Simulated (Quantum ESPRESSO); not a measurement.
# ZrO2 (Fm-3m) in Quantum ESPRESSO: reference runs

Aim: a first look at ZrO2 with PBE, on the cell as given and on a disturbed one.

All numbers are computed with Quantum ESPRESSO 7.5; they aren't measurements. Logs are shortened: lines on timing, memory, paths and dates and some standing lists are left out, and cuts for length are marked.

## (1) Starting point

Symmetry: Fm-3m, No. 225, cubic system. Conventional cell: a = 5.090 Å, b = 5.090 Å, c = 5.090 Å, α = 90.00°, β = 90.00°, γ = 90.00°. Around Zr (site symmetry m-3m) lie 8 O at 2.20 Å. Around O (site symmetry -43m) lie 4 Zr at 2.20 Å.

Measurements of this composition are mostly on another form, of space group No. 14.

## (2) Single point, PBE

Contents of pw.in:

```
&CONTROL
  calculation = 'scf'
  prefix = 'pwscf'
  outdir = './tmp'
  pseudo_dir = './pseudo'
  tprnfor = .true.
  tstress = .true.
  disk_io = 'low'
/
&SYSTEM
  ibrav = 0
  nat = 3
  ntyp = 2
  ecutwfc = 55
  ecutrho = 440
  nbnd = 19
  occupations = 'smearing'
  smearing = 'fd'
  degauss = 0.00367493
/
&ELECTRONS
  conv_thr = 6d-10
  electron_maxstep = 120
  mixing_beta = 0.5
/
ATOMIC_SPECIES
Zr    91.2240 Zr_pbe_v1.uspp.F.UPF
O     15.9990 O.pbe-n-kjpaw_psl.0.1.UPF
CELL_PARAMETERS angstrom
   0.0000000000    2.5450727058    2.5450727058
   2.5450727058    0.0000000000    2.5450727058
   2.5450727058    2.5450727058    0.0000000000
ATOMIC_POSITIONS crystal
Zr     0.0000000000    0.0000000000    0.0000000000
O      0.7500000000    0.7500000000    0.7500000000
O      0.2500000000    0.2500000000    0.2500000000
K_POINTS automatic
9 9 9 0 0 0
```

Contents of pp_density.in:

```
&INPUTPP
  prefix = 'pwscf'
  outdir = './tmp'
  filplot = 'density.dat'
  plot_num = 0
/
&PLOT
  nfile = 1
  filepp(1) = 'density.dat'
  iflag = 3
  output_format = 6
  fileout = 'density.cube'
/
```

Contents of pp_potential.in:

```
&INPUTPP
  prefix = 'pwscf'
  outdir = './tmp'
  filplot = 'potential.dat'
  plot_num = 11
/
&PLOT
  nfile = 1
  filepp(1) = 'potential.dat'
  iflag = 3
  output_format = 6
  fileout = 'potential.cube'
/
```

Potentials or basis: SSSP 1.3 efficiency PBE.

Started as:

```
$ OMP_NUM_THREADS=1 pw.x -in pw.in > pw.out
$ OMP_NUM_THREADS=1 pp.x -in pp_density.in > pp_density.out
$ OMP_NUM_THREADS=1 pp.x -in pp_potential.in > pp_potential.out
```

pw.out:

```text
This program is part of the open-source Quantum ESPRESSO suite
     for quantum simulation of materials; please cite
         "P. Giannozzi et al., J. Phys.:Condens. Matter 21 395502 (2009);
         "P. Giannozzi et al., J. Phys.:Condens. Matter 29 465901 (2017);
         "P. Giannozzi et al., J. Chem. Phys. 152 154105 (2020);
     in publications or presentations arising from this work. More details at

     file O.pbe-n-kjpaw_psl.0.1.UPF: wavefunction(s)  2P renormalized
     Message from routine setup:
     using ibrav=0 with symmetry is DISCOURAGED, use correct ibrav instead

     G-vector sticks info
     --------------------
     sticks:   dense  smooth     PW     G-vecs:    dense   smooth      PW
     Sum        1393     703    211                34621    12195    2085

     Using Slab Decomposition

     bravais-lattice index     =            0
     lattice parameter (alat)  =       6.8016  a.u.
     unit-cell volume          =     222.4985 (a.u.)^3
     number of atoms/cell      =            3
     number of atomic types    =            2
     number of electrons       =        24.00
     number of Kohn-Sham states=           19
     kinetic-energy cutoff     =      55.0000  Ry
     charge density cutoff     =     440.0000  Ry
     scf convergence threshold =      6.0E-10
     mixing beta               =       0.5000
     number of iterations used =            8  plain     mixing
     Exchange-correlation= SLA  PW   PBX  PBC
                           (   1   4   3   4   0   0   0)

     celldm(1)=   6.801647  celldm(2)=   0.000000  celldm(3)=   0.000000
     celldm(4)=   0.000000  celldm(5)=   0.000000  celldm(6)=   0.000000

     crystal axes: (cart. coord. in units of alat)
               a(1) = (   0.000000   0.707107   0.707107 )
               a(2) = (   0.707107   0.000000   0.707107 )
               a(3) = (   0.707107   0.707107   0.000000 )

     reciprocal axes: (cart. coord. in units 2 pi/alat)
               b(1) = ( -0.707107  0.707107  0.707107 )
               b(2) = (  0.707107 -0.707107  0.707107 )
               b(3) = (  0.707107  0.707107 -0.707107 )

     PseudoPot. # 1 for Zr read from file:
     Zr_pbe_v1.uspp.F.UPF
     Pseudo is Ultrasoft + core correction, Zval = 12.0
     Generated by new atomic code, or converted to UPF format
     Using radial grid of  887 points,  6 beta functions with:
                l(1) =   0
                l(2) =   0
                l(3) =   1
                l(4) =   1
                l(5) =   2
                l(6) =   2
     Q(r) pseudized with  6 coefficients,  rinner =    1.200   1.200   1.200
                                                       1.200   1.200

     PseudoPot. # 2 for O  read from file:
     O.pbe-n-kjpaw_psl.0.1.UPF
     Pseudo is Projector augmented-wave + core cor, Zval =  6.0
     Generated using "atomic" code by A. Dal Corso  v.5.0.99 svn rev. 10869
     Shape of augmentation charge: BESSEL
     Using radial grid of 1095 points,  4 beta functions with:
                l(1) =   0
                l(2) =   0
                l(3) =   1
                l(4) =   1
     Q(r) pseudized with 0 coefficients

     atomic species   valence    mass     pseudopotential
     Zr               12.00    91.22400     Zr( 1.00)
     O                 6.00    15.99900     O ( 1.00)

     48 Sym. Ops., with inversion, found

   Cartesian axes

     site n.     atom                  positions (alat units)
         1        Zr     tau(   1) = (   0.0000000   0.0000000   0.0000000  )
         2        O      tau(   2) = (   1.0606602   1.0606602   1.0606602  )
         3        O      tau(   3) = (   0.3535534   0.3535534   0.3535534  )

     number of k points=    35  Fermi-Dirac smearing, width (Ry)=  0.0037
                       cart. coord. in units 2pi/alat
        k(    1) = (   0.0000000   0.0000000   0.0000000), wk =   0.0027435
        k(    2) = (   0.0785674   0.0785674  -0.0785674), wk =   0.0219479
        k(    3) = (   0.1571348   0.1571348  -0.1571348), wk =   0.0219479
        k(    4) = (   0.2357023   0.2357023  -0.2357023), wk =   0.0219479
        k(    5) = (   0.3142697   0.3142697  -0.3142697), wk =   0.0219479
        k(    6) = (   0.1571348   0.0000000  -0.0000000), wk =   0.0164609
[... 27 lines left out ...]
        k(   34) = (  -0.0000000  -0.4714045   0.6285394), wk =   0.0658436
        k(   35) = (  -0.0785674  -0.3928371   0.7071068), wk =   0.0658436

     Dense  grid:    34621 G-vectors     FFT dimensions: (  45,  45,  45)

     Smooth grid:    12195 G-vectors     FFT dimensions: (  36,  36,  36)

     Check: negative core charge=   -0.000002

     Initial potential from superposition of free atoms

     starting charge      23.9978, renormalised to      24.0000

     negative rho (up, down):  5.990E-02 0.000E+00
     Starting wfcs are   21 randomized atomic wfcs

     Self-consistent Calculation

     iteration #  1     ecut=    55.00 Ry     beta= 0.50
     Davidson diagonalization with overlap
     ethr =  1.00E-02,  avg # of iterations =  3.4

     negative rho (up, down):  6.223E-02 0.000E+00

     total energy              =    -182.52391160 Ry
     estimated scf accuracy    <       1.10949290 Ry

     iteration #  2     ecut=    55.00 Ry     beta= 0.50
     Davidson diagonalization with overlap
     ethr =  4.62E-03,  avg # of iterations =  2.1

     negative rho (up, down):  6.284E-02 0.000E+00

     total energy              =    -182.82613078 Ry
     estimated scf accuracy    <       0.53431702 Ry
[... 64 lines left out ...]
     iteration # 10     ecut=    55.00 Ry     beta= 0.50
     Davidson diagonalization with overlap
     ethr =  5.26E-11,  avg # of iterations =  2.0

     negative rho (up, down):  6.500E-02 0.000E+00

     total energy              =    -182.93981446 Ry
     estimated scf accuracy    <          1.1E-09 Ry

     iteration # 11     ecut=    55.00 Ry     beta= 0.50
     Davidson diagonalization with overlap
     ethr =  4.59E-12,  avg # of iterations =  2.0

     negative rho (up, down):  6.500E-02 0.000E+00

     End of self-consistent calculation

          k = 0.0000 0.0000 0.0000 (  1471 PWs)   bands (ev):

   -35.8352 -13.6554 -13.6554 -13.6554  -5.9361  -3.3767   7.0344   7.0344
     7.0344  11.7296  11.7296  11.7296  15.6186  15.6186  18.8406  21.6251
    21.6251  21.6251  26.6459

          k = 0.0786 0.0786-0.0786 (  1501 PWs)   bands (ev):

   -35.8298 -13.7445 -13.6636 -13.6636  -5.7622  -3.5026   7.1541   7.1541
     7.3687  11.4320  11.5027  11.5027  15.8523  15.8523  19.2343  21.1903
    21.4418  21.4418  26.3710

          k = 0.1571 0.1571-0.1571 (  1525 PWs)   bands (ev):

   -35.8160 -13.9575 -13.6844 -13.6844  -5.3561  -3.7586   7.4624   7.4624
     8.1991  10.7942  11.0628  11.0628  16.2468  16.2468  19.2701  21.0605
    21.0605  21.1574  25.7491

          k = 0.2357 0.2357-0.2357 (  1528 PWs)   bands (ev):
[... 179 lines left out ...]
          k =-0.0000-0.4714 0.6285 (  1533 PWs)   bands (ev):

   -35.7736 -14.2459 -13.9987 -13.8185  -4.3834  -4.0071   6.9719   8.3328
     9.4406  10.1758  10.9413  12.0392  16.4302  16.9665  18.3492  18.9231
    19.7027  24.6518  27.1585

          k =-0.0786-0.3928 0.7071 (  1543 PWs)   bands (ev):

   -35.7742 -14.1722 -14.0630 -13.8224  -4.2447  -4.1541   7.4091   7.8192
     9.6088  10.0244  10.9928  11.9142  16.6311  16.8294  18.5335  18.7346
    19.7277  24.3544  27.7165

     the Fermi energy is    14.0958 ev

!    total energy              =    -182.93981446 Ry
     estimated scf accuracy    <          1.1E-11 Ry
     smearing contrib. (-TS)   =      -0.00000000 Ry
     internal energy E=F+TS    =    -182.93981446 Ry

     The total energy is F=E-TS. E is the sum of the following terms:
     one-electron contribution =     -22.90600703 Ry
     hartree contribution      =      26.98474729 Ry
     xc contribution           =     -32.87285291 Ry
     ewald contribution        =    -135.12331163 Ry
     one-center paw contrib.   =     -19.02239019 Ry

     convergence has been achieved in  11 iterations

     negative rho (up, down):  6.500E-02 0.000E+00

     Forces acting on atoms (cartesian axes, Ry/au):

     atom    1 type  1   force =     0.00000000    0.00000000    0.00000000
     atom    2 type  2   force =     0.00000000    0.00000000   -0.00000000
     atom    3 type  2   force =     0.00000000   -0.00000000   -0.00000000

     Total force =     0.000000     Total SCF correction =     0.000000

     Computing stress (Cartesian axis) and pressure

     negative rho (up, down):  6.500E-02 0.000E+00
          total   stress  (Ry/bohr**3)                   (kbar)     P=       32.03
   0.00021777   0.00000000   0.00000000           32.03        0.00        0.00
   0.00000000   0.00021777  -0.00000000            0.00       32.03       -0.00
   0.00000000  -0.00000000   0.00021777            0.00       -0.00       32.03

=------------------------------------------------------------------------------=
   JOB DONE.
=------------------------------------------------------------------------------=
```

Wall time 24 s (1 thread of Arm Neoverse V2, shared host); peak memory 0.17 GiB.

What came out:

```
Free energy            : -2489.0230 eV
Pressure               : 3.2 GPa
Band gap on the k mesh : 3.41 eV, indirect (least direct gap 3.89 eV)
```

Caveat: an odd mesh through Γ misses points on the zone boundary, where band edges often lie.

## (3) Single point, PBE (atoms moved at random, drawn with an rms of 0.05 Å)

Changes to pw.in since step 2:

```diff
@@ -7,3 +7,3 @@
   tstress = .true.
-  disk_io = 'low'
+  disk_io = 'nowf'
 /
@@ -33,5 +33,5 @@
 ATOMIC_POSITIONS crystal
-Zr     0.0000000000    0.0000000000    0.0000000000
-O      0.7500000000    0.7500000000    0.7500000000
-O      0.2500000000    0.2500000000    0.2500000000
+Zr    -0.0118510000   -0.0039070000    0.0185300000
+O      0.7556170000    0.7553260000    0.7341640000
+O      0.2543220000    0.2609010000    0.2334010000
 K_POINTS automatic
```

Potentials or basis: SSSP 1.3 efficiency PBE.

Started as:

```
$ OMP_NUM_THREADS=1 pw.x -in pw.in > pw.out
```

pw.out:

```text
This program is part of the open-source Quantum ESPRESSO suite
     for quantum simulation of materials; please cite
         "P. Giannozzi et al., J. Phys.:Condens. Matter 21 395502 (2009);
         "P. Giannozzi et al., J. Phys.:Condens. Matter 29 465901 (2017);
         "P. Giannozzi et al., J. Chem. Phys. 152 154105 (2020);
     in publications or presentations arising from this work. More details at

     file O.pbe-n-kjpaw_psl.0.1.UPF: wavefunction(s)  2P renormalized

     G-vector sticks info
     --------------------
     sticks:   dense  smooth     PW     G-vecs:    dense   smooth      PW
     Sum        1393     703    211                34621    12195    2085

     Using Slab Decomposition

     bravais-lattice index     =            0
     lattice parameter (alat)  =       6.8016  a.u.
     unit-cell volume          =     222.4985 (a.u.)^3
     number of atoms/cell      =            3
     number of atomic types    =            2
     number of electrons       =        24.00
     number of Kohn-Sham states=           19
     kinetic-energy cutoff     =      55.0000  Ry
     charge density cutoff     =     440.0000  Ry
     scf convergence threshold =      6.0E-10
     mixing beta               =       0.5000
     number of iterations used =            8  plain     mixing
     Exchange-correlation= SLA  PW   PBX  PBC
                           (   1   4   3   4   0   0   0)

     celldm(1)=   6.801647  celldm(2)=   0.000000  celldm(3)=   0.000000
     celldm(4)=   0.000000  celldm(5)=   0.000000  celldm(6)=   0.000000

     crystal axes: (cart. coord. in units of alat)
               a(1) = (   0.000000   0.707107   0.707107 )
               a(2) = (   0.707107   0.000000   0.707107 )
               a(3) = (   0.707107   0.707107   0.000000 )

[... 49 lines left out ...]

     Smooth grid:    12195 G-vectors     FFT dimensions: (  36,  36,  36)

     Check: negative core charge=   -0.000001

     Initial potential from superposition of free atoms

     starting charge      23.9978, renormalised to      24.0000

     negative rho (up, down):  6.048E-02 0.000E+00
     Starting wfcs are   21 randomized atomic wfcs

     Self-consistent Calculation

     iteration #  1     ecut=    55.00 Ry     beta= 0.50
     Davidson diagonalization with overlap
     ethr =  1.00E-02,  avg # of iterations =  3.4

     negative rho (up, down):  6.253E-02 0.000E+00
[... 85 lines left out ...]
     iteration # 11     ecut=    55.00 Ry     beta= 0.50
     Davidson diagonalization with overlap
     ethr =  9.33E-12,  avg # of iterations =  1.9

     negative rho (up, down):  6.519E-02 0.000E+00

     End of self-consistent calculation

     Number of k-points >= 100: set verbosity='high' to print the bands.

     the Fermi energy is    14.0394 ev

!    total energy              =    -182.93772973 Ry
     estimated scf accuracy    <          3.0E-11 Ry
     smearing contrib. (-TS)   =      -0.00000000 Ry
     internal energy E=F+TS    =    -182.93772973 Ry

     The total energy is F=E-TS. E is the sum of the following terms:
     one-electron contribution =     -23.10071714 Ry
     hartree contribution      =      27.08421712 Ry
     xc contribution           =     -32.88156858 Ry
     ewald contribution        =    -135.01724065 Ry
     one-center paw contrib.   =     -19.02242047 Ry

     convergence has been achieved in  11 iterations

     negative rho (up, down):  6.519E-02 0.000E+00

     Forces acting on atoms (cartesian axes, Ry/au):

     atom    1 type  1   force =    -0.01121986   -0.00963654    0.01527202
     atom    2 type  2   force =     0.01264321    0.00620506   -0.00580407
     atom    3 type  2   force =    -0.00142335    0.00343148   -0.00946796

     Total force =     0.028062     Total SCF correction =     0.000003

     Computing stress (Cartesian axis) and pressure

     negative rho (up, down):  6.519E-02 0.000E+00
          total   stress  (Ry/bohr**3)                   (kbar)     P=       43.56
   0.00029685   0.00000361  -0.00003145           43.67        0.53       -4.63
   0.00000361   0.00029695  -0.00006130            0.53       43.68       -9.02
  -0.00003145  -0.00006130   0.00029450           -4.63       -9.02       43.32

=------------------------------------------------------------------------------=
   JOB DONE.
=------------------------------------------------------------------------------=
```

Run time: 3 min. Hardware: 1 thread of Arm Neoverse V2, shared host; peak memory 0.32 GiB.

Results:

```yaml
Free_energy: -2488.9946 eV
Pressure: 4.4 GPa
Largest_force: 0.547 eV/Å
Band_gap_on_the_k_mesh: 3.48 eV, indirect (least direct gap 3.92 eV)
```

Forces on the atoms (eV/Å):
```
Zr  -0.288 -0.248  0.393
O    0.325  0.160 -0.149
O   -0.037  0.088 -0.243
```

Levels at points of the mesh, in eV from the valence-band top:
| k point | band 10 | band 11 | band 12 | band 13 | band 14 | band 15 |
| --- | --- | --- | --- | --- | --- | --- |
| (0.00, 0.00, 0.00) | -0.63 | -0.58 | -0.52 | 3.48 | 3.54 | 6.58 |

Caveat: an odd mesh through Γ misses points on the zone boundary, where band edges often lie.
